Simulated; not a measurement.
**EuIrGe3 (EuGe3Ir-type): equation of state**

An exercise on one series of results from a longer session: the logs are not shown, and one member is left open.

Program: an electronic-structure code. Level of theory: DFT PBE, scalar-relativistic, plane waves, PAW. These are calculated values, not measurements.

1 further run of the same task is left out (it didn't finish). Runs told in other sessions of the task aren't counted.

### The system as given

It takes space group I4mm (No. 107, tetragonal). Conventional cell: a = 4.455 Å, b = 4.455 Å, c = 10.135 Å, α = 90.00°, β = 90.00°, γ = 90.00°. Around Eu (site symmetry 4mm) lie 12 Ge at 3.26 to 3.44 Å and 5 Ir at 3.51 Å. Ge (site symmetry 2mm) is surrounded by 2 Ir at 2.47 Å and 2 Ge at 2.74 Å. Ge (site symmetry 4mm) is surrounded by 1 Ir at 2.40 Å and 4 Ge at 2.74 Å. Ir (site symmetry 4mm) has 5 Ge at 2.40 to 2.47 Å in its first shell of neighbours.

As a file:

```cif
data_structure
_symmetry_space_group_name_H-M 'P 1'
_symmetry_Int_Tables_number 1
_cell_length_a 5.9670
_cell_length_b 5.9670
_cell_length_c 5.9670
_cell_angle_alpha 136.158
_cell_angle_beta 136.158
_cell_angle_gamma 63.737
_cell_volume 100.59
loop_
_atom_site_label
_atom_site_type_symbol
_atom_site_fract_x
_atom_site_fract_y
_atom_site_fract_z
_atom_site_occupancy
Eu1 Eu 0.00196 0.00196 0.00000 1
Ge1 Ge 0.24341 0.74341 0.50000 1
Ge2 Ge 0.74341 0.24341 0.50000 1
Ge3 Ge 0.58532 0.58532 0.00000 1
Ir1 Ir 0.34849 0.34849 0.00000 1
```

This cell comes from an earlier session at PBE: 20.118 Å³/atom at 0.00 GPa, on a 10×10×10 mesh.

Volume factors to run: 0.980, 1.020, 0.960, 1.040.

Set-up of the first run:

input.yaml

```yaml
crystal:
  lattice:
    - [-2.2127207785, 2.2127207785, 5.0335505503]
    - [2.2127207785, -2.2127207785, 5.0335505503]
    - [2.2127207785, 2.2127207785, -5.0335505503]
  atoms:
    - { symbol: Eu, position: [0.0019565212, 0.0019565212, 0.0], spin: 7.36 }
    - { symbol: Ge, position: [0.2434137743, 0.7434137743, 0.5] }
    - { symbol: Ge, position: [0.7434137743, 0.2434137743, 0.5] }
    - { symbol: Ge, position: [0.5853243882, 0.5853243882, 0.0] }
    - { symbol: Ir, position: [0.3484915419, 0.3484915419, 0.0] }
basis:
  ecutwfc: 420
  ecutrho_ratio: 4
kpoints:
  mp_grid: { grid: [10, 10, 10] }
hamiltonian:
  xc: pbe
scf:
  occupations: { method: gaussian, width: 0.05 }
output:
  forces: true
  stress: true
  eigenvalues: true
  populations: true
magnetization:
  spin_polarized: true
relax:
  f_tol: 0.01
  max_steps: 40
  cell: { stress_tol: 0.1, fix: [volume] }
```

The run is started by

```sh
$ dft run input.yaml --threads 4 --pin off --max-ram 7168MiB --backend cpu --events-out ev --progress --plain --runs-dir out
```

Among the steps run: At 0.980 of the relaxed volume; Volume × 1.020; At 0.960 of the relaxed volume; Scaling the volume by 1.040.

One of the session's tables, all rows but one given; the rest of the session is left out.

It belongs to the step «Energy and pressure against volume». 

| volume (Å³/atom) | energy (meV/atom) | pressure (GPa) | moment of atom 1 (μB) |
| --- | --- | --- | --- |
| 19.314 | 9.99 | 4.16 | 6.67 |
| 19.716 | 2.39 | 1.95 | 6.68 |
| 20.118 | 0.00 | 0.00 | 6.69 |
| 20.521 | ? | ? | ? |
| 20.923 | 8.55 | -3.28 | 6.71 |

**Question.** Estimate the row for volume (Å³/atom) = 20.521.

Worked estimate for «energy (meV/atom)». A straight line through the neighbours (20.118, 0.00) and (20.923, 8.55) gives 0.00 + (8.55 − 0.00) × (20.521 − 20.118) / (20.923 − 20.118) = 4.28; a parabola fitted to 3 rows on both sides gives 2.06.

As computed: energy (meV/atom): 2.22; pressure (GPa): -1.73; moment of atom 1 (μB): 6.71. In «energy (meV/atom)» the line misses by +2.06 and the parabola by -0.16.

To keep in mind: Warnings in the runs' records: given moment on shells, stability check not made.

Run times: 5 of the runs behind this (inputs of 5 atoms) took 2.9 to 3.2 min of wall time each (median 3 min), on 4 threads of Arm Neoverse V2. The hosts were shared with other jobs. The program was a development build.
